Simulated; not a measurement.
# TaF3: the effect of target pressure

The system is TaF3.

```
Ta F
1.0
     3.90120    0.00000    0.00000
     0.00000    3.90120    0.00000
     0.00000    0.00000    3.90120
Ta F
1 3
Direct
  0.00000 0.00000 0.00000
  0.00000 0.00000 0.50000
  0.00000 0.50000 0.00000
  0.50000 0.00000 0.00000
```

Alike in all runs:

- Program: an electronic-structure code
- Task: relaxation of cell and atoms
- Functional: PBE
- Potentials or basis: built-in PAW
- Cutoff: 420 eV (not typed: the program's choice for these potentials)
- k mesh: 7 × 7 × 7
- Occupations: fermi-dirac, width 0.05 eV
- Spin: no spin polarisation

Each run relaxes the cell or the atoms first.

```csv
target pressure,relaxed volume (Å³/atom)
0 GPa,17.55
2 GPa,17.23
5 GPa,?
10 GPa,16.21
20 GPa,15.27
30 GPa,14.55
```

Question: What does the run with target pressure 5 GPa give?

Answer: Relaxed volume 16.81 Å³/atom.

Worked out: In Murnaghan's law V^(-B') rises as a straight line in P. The other rows fit best with B' = 4.1, V0 = 17.55 Å³/atom and B0 = 106 GPa, which gives 16.81 Å³/atom at 5 GPa, against the run's 16.81.

Caveats: the plane-wave basis is chosen anew once the cell has moved, so the energies of steps on either side of that aren't comparable; the volume moved by over 15 % (some runs).

Run times: 6 timed runs behind this (PBE cell relaxation; inputs of 4 atoms) took 9.7 to 18 s of wall time each (median 12 s), on 2 threads of Arm Neoverse N1. Launch command: `dft run input.yaml --threads 2 --pin off --max-ram 5632MiB --backend cpu --events-out ev --progress --plain --runs-dir out`. The hosts were shared, so the times are rough. The program was a development build.
